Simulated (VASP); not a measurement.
A run of VASP 6.6.1:

The input INCAR:

```
SYSTEM = Zr2Al3
PREC = Accurate ; ENCUT = 600
EDIFF = 1E-7 ; ISMEAR = 1
SIGMA = 0.1 ; LREAL = .False.
LASPH = .True. ; NELM = 80
ALGO = Normal ; ISIF = 3
LWAVE = .False. ; LCHARG = .False.
GGA = CA ; IBRION = 2
NSW = 90 ; EDIFFG = -0.005
KPAR = 4
```

File KPOINTS:

```
Automatic mesh
0
Gamma
  8 8 8
  0 0 0
```

File POSCAR:

```
Zr2Al3                                  
1.0
    0.0000000000      6.8657424356      2.7477387708
    4.7421536504      0.0000000000      2.7477387708
    4.7421536504      6.8657424356      0.0000000000
  Zr              Al            
     4     6
Direct
     0.2697007165602403    0.7413010803038927    0.1251303690133797
     0.7413010803038927    0.2697007165602403    0.8638678341224872
     0.3861321658775128    0.1248696309866203    0.5086989196961073
     0.1248696309866203    0.3861321658775128    0.9802992834397597
     0.8718463237921076    0.8718463237921076    0.1281536762078925
     0.1218463237921076    0.1218463237921076    0.3781536762078925
     0.6785699832320844    0.3135185661116789    0.5506080764182186
     0.3135185661116789    0.6785699832320844    0.4573033742380180
     0.7926966257619823    0.6993919235817814    0.9364814338883212
     0.6993919235817814    0.7926966257619823    0.5714300167679156
```

Potentials or basis: VASP PAW LDA potentials, release 64 (Zr_sv, Al).

Command:

```bash
$ cat potpaw_LDA.64/Zr_sv/POTCAR potpaw_LDA.64/Al/POTCAR > POTCAR
$ mpirun -np 4 vasp_std > vasp.out
```

Hardware: 4 MPI ranks on Intel(R) Xeon(R) 6975P-C (Granite Rapids), with other jobs on the host.

Question: How long does it take, and how much memory?

Answer: Run time: 4.4 min on 4 MPI ranks on Intel(R) Xeon(R) 6975P-C (Granite Rapids), on a shared host, peak memory 0.8 GiB a rank. Counts: scf iterations 23, k points 95, ion steps 3.
